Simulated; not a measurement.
## Cs2Se3: the gap from level to level

A database entry relaxed whole under r2SCAN at zero pressure (Cmc2_1, No. 36):

```yaml
crystal:
  lattice:
    - [4.02696, -5.80024, 0.00000]
    - [4.02696, 5.80024, 0.00000]
    - [0.00000, 0.00000, 8.36725]
  atoms:
    - { symbol: Cs, position: [0.42107, 0.57893, 0.67900] }
    - { symbol: Cs, position: [0.57893, 0.42107, 0.17900] }
    - { symbol: Cs, position: [0.90187, 0.09813, 0.95716] }
    - { symbol: Cs, position: [0.09813, 0.90187, 0.45716] }
    - { symbol: Se, position: [0.20868, 0.79132, 0.99549] }
    - { symbol: Se, position: [0.79132, 0.20868, 0.49549] }
    - { symbol: Se, position: [0.39838, 0.07015, 0.83367] }
    - { symbol: Se, position: [0.60162, 0.92985, 0.33367] }
    - { symbol: Se, position: [0.92985, 0.60162, 0.83367] }
    - { symbol: Se, position: [0.07015, 0.39838, 0.33367] }
```

Its volume is 39.09 Å³ an atom, +3.3 % against the entry's 37.86, a cell as deposited in COD (1980).

Single points on this cell with plane-wave PAW DFT (r2SCAN 500 eV, hybrids 420 eV; fermi-dirac occupations of width 0.020 eV; no moments): r2SCAN on a 4×4×4 Γ-centred mesh; r2SCAN with spin-orbit coupling on a 4×4×4 Γ-centred mesh.

Question: What does each level give for gap and charges?

Answer: The runs give:

```
                          level  gap (eV), or kind  pressure (GPa)  Bader charge of Cs (e)  Bader charge of Se (e)
                         r2SCAN               1.06             0.0                   +0.79                   -0.53
r2SCAN with spin-orbit coupling               1.05             0.0                   +0.79                   -0.53
```

Under r2SCAN the gap is 1.06 eV, over mesh and band path. Spin-orbit coupling moves the r2SCAN gap by -0.01 eV.

Caveats: the relaxation kept the start's symmetry; pressure is positive in compression.

Time and hardware: 3 timed runs behind this (inputs of 10 atoms) took 3 to 15 min of wall time each, on 4 threads of Intel Xeon Platinum 8259CL (Skylake/Cascade Lake). Launch command: `dft run input.yaml --threads 4 --pin off --max-ram 10240MiB --backend cpu --events-out ev --progress --plain --runs-dir out`. The hosts were shared with other jobs. The program was a development build.
